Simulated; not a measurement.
Structure from Materials Project entry mp-10653 (possibly hypothetical), not relaxed further.

An input for SrTe and the output that it gave: DFT, r2SCAN, all-electron LAPW, scalar-relativistic.

```yaml
crystal:
  lattice:
    - [4.087916, 0.0, 0.0]
    - [0.0, 4.087916, 0.0]
    - [0.0, 0.0, 4.087916]
  atoms:
    - { symbol: Sr, position: [0.0, 0.0, 0.0] }
    - { symbol: Te, position: [0.5, 0.5, 0.5] }
kpoints:
  mp_grid: { grid: [6, 6, 6] }
  band_path:
    path:
      - [0.0, 0.0, 0.0]
      - [0.0, 0.5, 0.0]
      - [0.5, 0.5, 0.0]
      - [0.0, 0.0, 0.0]
      - [0.5, 0.5, 0.5]
      - [0.0, 0.5, 0.0]
      - [0.5, 0.5, 0.5]
      - [0.5, 0.5, 0.0]
    npoints: 8
scf:
  occupations: { method: fermi_dirac, width: 0.01 }
hamiltonian:
  xc: r2scan
  pseudopotentials: { kind: all_electron, lapw: { basis_error: 0.0005 } }
output:
  forces: true
  stress: true
  eigenvalues: true
  populations: true
  dos: { projected: true, de: 0.2, e_range: [-14, 8] }
```

Output:

```
Sr: projections on atomic orbitals take those of the free atom 1s2 2s2 2p6 3s2 3p6 3d10 4s2 4p6 5s2, of charge +0.00 (hamiltonian.pseudopotentials.projection_atoms)
Te: projections on atomic orbitals take those of the free atom 1s2 2s2 2p6 3s2 3p6 3d10 4s2 4p6 4d10 5s2 5p4, of charge +0.00 (hamiltonian.pseudopotentials.projection_atoms)
LAPW: plane waves up to 5.872 Å⁻¹, error target 5.0e-4 eV per atom; small_component_spin mean_spin; Sr in spheres of 1.735 Å, 20 of its electrons in bands, Dirac shells []; Te in spheres of 1.805 Å, 24 of its electrons in bands, Dirac shells []
Engine: dft
Pseudopotentials: kind: all_electron
Pseudopotential: Sr, LAPW, valence charge 20, Koelling and Harmon's equation, gaussian nucleus
Pseudopotential: Te, LAPW, valence charge 24, Koelling and Harmon's equation, gaussian nucleus
Functional definition: r2SCAN
  parameter k0 = 0.174
  parameter k1 = 0.065
  parameter a1 = 4.9479
  exchange = r2scan_x(k0 = k0, k1 = k1, a1 = a1)
  correlation = r2scan_c
Crystal: 2 atoms, lattice volume = 68.313 Å³
Basis set: ecut = 131.3473358392961 eV, 251 PW (Γ), exchange–correlation at level 3
Bands: 27, of which v1, the nominal top of the filled ones, is band 22 counted from 1 (21 counted from 0)
Symmetry: 48 space group operations
Space group: Pm-3m (ITA 221), of the structure as read, at distance tolerance 4.1e-5 Å
k-points: 20 of 216
Non-local potential: Sr, projectors of the file, none
Non-local potential: Te, projectors of the file, none
Initial density: superposition of atomic densities (chi_scale 0.1, normalization cell, long waves kept (reshape's long-wave potential 0.00 eV rms))
Initial wavefunctions: plane waves of lowest kinetic energy (no species holds an atomic orbital)
Functional: x = r2scan, c = r2scan; τ floored in thin density (d = 2e-4 eV/Å³)
iter 1 solved again at ethr=1.24e-3 eV; its pass at ethr=1.00e-1 eV (dr2=5.44e-1 eV) is discarded
SCF iter   1: F=—  HF=-271446.472058 eV  |F-HF|=—  |Δ(HF+E_count)|=         —  Δρ=1.65e-2  dr2=5.44e-1  dr2_τ=2.10e-2  ethr=1.24e-3  ⟨swp⟩=2.5  Hψ=3294  notcnv=0
preconditioner: auto → Resta (q_TF=auto, 2.535 Å⁻¹)  ε∞=3.0  [insulator: Δε(μ)=1.297 eV  Ē_g=8.990 eV  σ=0.010 eV  W_gap=1.00  n_scr=18 (ndim 8)  ℏωp=12.7 eV  f_vac=0.000  D(μ)=0.00/eV (n_scr^D=0)  ε∞_Penn≈3.0]
SCF iter   2: F=—  HF=-271446.514593 eV  |F-HF|=—  |Δ(HF+E_count)|=   4.25e-2  Δρ=1.01e-2  dr2=2.11e-1  dr2_τ=1.65e-3  ethr=1.24e-3  ⟨swp⟩=2.1  Hψ=1745  notcnv=0  defer=2
SCF iter   3: F=—  HF=-271446.544036 eV  |F-HF|=—  |Δ(HF+E_count)|=   2.94e-2  Δρ=3.42e-3  dr2=2.56e-2  dr2_τ=1.50e-3  ethr=4.81e-4  ⟨swp⟩=2.9  Hψ=1720  notcnv=0
iter 4 solved again at ethr=7.14e-7 eV; its pass at ethr=5.81e-5 eV (dr2=3.14e-4 eV) is discarded
SCF iter   4: F=—  HF=-271446.548339 eV  |F-HF|=—  |Δ(HF+E_count)|=         —  Δρ=6.66e-4  dr2=3.16e-4  dr2_τ=1.98e-2  ethr=7.14e-7  ⟨swp⟩=2.0  Hψ=2915  notcnv=0
the basis was enlarged: its passes take 1.4 MiB over the memory plan, 1 of 1 planned eigensolver slots
SCF iter   5: F=—  HF=-271446.546255 eV  |F-HF|=—  |Δ(HF+E_count)|=   2.08e-3  Δρ=1.93e-4  dr2=3.08e-5  dr2_τ=4.02e-5  ethr=7.14e-7  ⟨swp⟩=2.9  Hψ=1772  notcnv=0
SCF iter   6: F=—  HF=-271446.546276 eV  |F-HF|=—  |Δ(HF+E_count)|=   2.09e-5  Δρ=6.42e-5  dr2=3.51e-6  dr2_τ=4.49e-6  ethr=7.01e-8  ⟨swp⟩=2.6  Hψ=1660  notcnv=0
SCF iter   7: F=—  HF=-271446.546278 eV  |F-HF|=—  |Δ(HF+E_count)|=   2.11e-6  Δρ=1.55e-5  dr2=3.23e-7  dr2_τ=3.09e-6  ethr=7.97e-9  ⟨swp⟩=3.0  Hψ=1682  notcnv=0
SCF iter   8: F=-271446.546278 eV  HF=-271446.546278 eV  |F-HF|=1.51e-8  |Δ(HF+E_count)|=   3.87e-8  Δρ=5.68e-6  dr2=3.96e-8  dr2_τ=3.74e-8  ethr=7.34e-10  ⟨swp⟩=3.0  Hψ=1670  notcnv=0
SCF 1 converged in 8 iterations: F = -271446.546278 eV  dr2 = 3.96e-8
NSCF: frozen V_eff on 57 k-points
SCF converged after 8 iterations
Free energy (F): -271446.546278 eV
Harris-Foulkes:  -271446.546278 eV  (|F-HF|=1.51e-8)
Internal energy: -271446.546278 eV  (E = F + TS)
E sigma→0 (E₀):  -271446.546278 eV
Fermi energy:    10.715232 eV
--- Per-component energies (eV) ---
  E_band       = -2377.651562
  E_kinetic    = 284365.834151
  E_xc         = -7697.561239
  E_electrostatic = -548114.819189  (all electrons and nuclei)
  E_smearing   = -0.000000  (= −TS)
  E_closure    = 0.000000  (closes the sum)
  Σ components = -271446.546278   (vs F -271446.546278, Δ=0.00e0)
  Basis errors (estimates in eV, not in F): energy 3.3e-4 per atom: plane waves 3.0e-4 (1.2e-4 summed), levels above the bands 1.5e-205, relativity 2.0e-7, radial functions 2.6e-5, core shells 7.5e-7; eigenvalues (radial functions only) 1.4e-6; not estimated: angular momenta, meshes, grids; target (lapw.basis_error) 5.0e-4; muffin-tin radii Sr 1.735 Å, Te 1.805 Å
--- Forces (eV/Å), atoms counted from 1 ---
  atom   1  Sr     0.00000000    -0.00000000    -0.00000000
  atom   2  Te     0.00000000    -0.00000000     0.00000000
  max |Σ_I F_I| component: 1.53e-30 eV/Å
--- Stress (GPa, compression-positive) ---
       -0.256413       0.000000       0.000000
        0.000000      -0.256413       0.000000
        0.000000       0.000000      -0.256413
  P = ⅓ Tr σ = -0.2564 GPa (-2.564 kbar)
--- Band table (eV; the first three rows and the last of 20) ---
  k-point 0: bands = ["-152.1200", "-114.7231", "-114.7231", "-114.7218", "-114.7218", "-114.7218", "-101.0016", "-101.0016", "-101.0016", "-26.9959", "-26.3613", "-26.3613", "-26.3613", "-26.3569", "-26.3569", "-8.3032", "-8.3032", "-8.3032", "-1.1205", "9.5203", "9.5203", "9.5203", "11.5850", "11.5850", "12.7351", "15.3930", "15.3930"]
  k-point 1: bands = ["-152.1200", "-114.7231", "-114.7231", "-114.7218", "-114.7218", "-114.7218", "-101.0016", "-101.0016", "-101.0016", "-26.9938", "-26.3615", "-26.3615", "-26.3613", "-26.3569", "-26.3560", "-8.3528", "-8.2982", "-8.2982", "-0.9635", "8.1740", "9.4736", "9.4736", "11.7652", "12.3794", "13.8992", "15.4784", "15.4842"]
  k-point 2: bands = ["-152.1200", "-114.7231", "-114.7231", "-114.7218", "-114.7218", "-114.7218", "-101.0017", "-101.0016", "-101.0016", "-26.9894", "-26.3620", "-26.3620", "-26.3613", "-26.3568", "-26.3542", "-8.4494", "-8.2883", "-8.2883", "-0.6140", "6.6033", "9.3744", "9.3744", "12.2263", "13.7715", "15.5002", "15.6659", "15.9103"]
  k-point 19: bands = ["-152.1200", "-114.7231", "-114.7231", "-114.7218", "-114.7218", "-114.7218", "-101.0017", "-101.0017", "-101.0017", "-26.9708", "-26.3631", "-26.3631", "-26.3631", "-26.3514", "-26.3514", "-8.4176", "-8.4176", "-8.4176", "0.3243", "6.9449", "6.9449", "6.9449", "14.0429", "14.0429", "14.0429", "16.9644", "16.9644"]
--- Löwdin populations: 2 sites ---
  site symbol       q [e]
     0     Sr     36.4317
     1     Te     53.3019
  spilling = 0.002960 (of n_electrons = 90.000000)
```

Run time: the run behind this (2 atoms in its input) took 12 s of wall time on one thread (processor not recorded). The program was a development build.
